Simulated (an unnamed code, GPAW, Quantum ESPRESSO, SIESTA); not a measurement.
# TiSi: programs and potentials compared

```
Ti Si
1.0
     3.79895    0.00000    0.00000
     0.00000    1.80670    2.13948
     0.00000   -1.80670    2.13948
Ti Si
1 1
Cartesian
  0.0000 0.0000 0.1919
  1.8995 0.0000 2.3819
```

The cell comes from a database or a generator and needn't be the stable form of this composition.

Alike in all runs: task band structure; functional PBEsol; k mesh 7 × 10 × 10; occupations fermi-dirac, width 0.05 eV; no spin polarisation; no spin-orbit coupling. Pressure is positive in compression and, in plane waves, holds the error of the finite cutoff, which the unnamed code's Pulay term estimates and takes out.

| program and potentials | plane-wave cutoff (eV) | notes | pressure (GPa) |
| --- | --- | --- | --- |
| GPAW, PAW data sets generated for this functional | 600 | 8 valence electrons an atom on average | ? |
| SIESTA, files PseudoDojo sr-pbesol-0.4.1-standard, DZP (energy shift 0.003 Ry; two zetas on semicore shells) | - | atomic basis; 8 valence electrons an atom on average | -3.91 |
| unnamed code, all-electron LAPW, scalar-relativistic | - | - | -4.48 |
| Quantum ESPRESSO, PseudoDojo 0.4.1 SR PBEsol standard | 1143 | 8 valence electrons an atom on average | -4.49 |
| unnamed code, PAW datasets made for the crystal | 260 | 4 valence electrons an atom on average | -4.48 |

Estimate from the other rows what the run with GPAW, PAW data sets generated for this functional gave.

Pressure -4.30 GPa. The other rows, which needn't bracket it: pressure -4.49 to -3.91.

Wall time of the runs with 2 atoms in the input: PBEsol band structure in the unnamed code (2 runs), 20 to 34 s each on one thread. They ran on various Arm Neoverse and Intel Xeon processors. Each time covers all that its run computed. The hosts were shared with other jobs. The unnamed code was a development build. The version of Quantum ESPRESSO was 7.5.
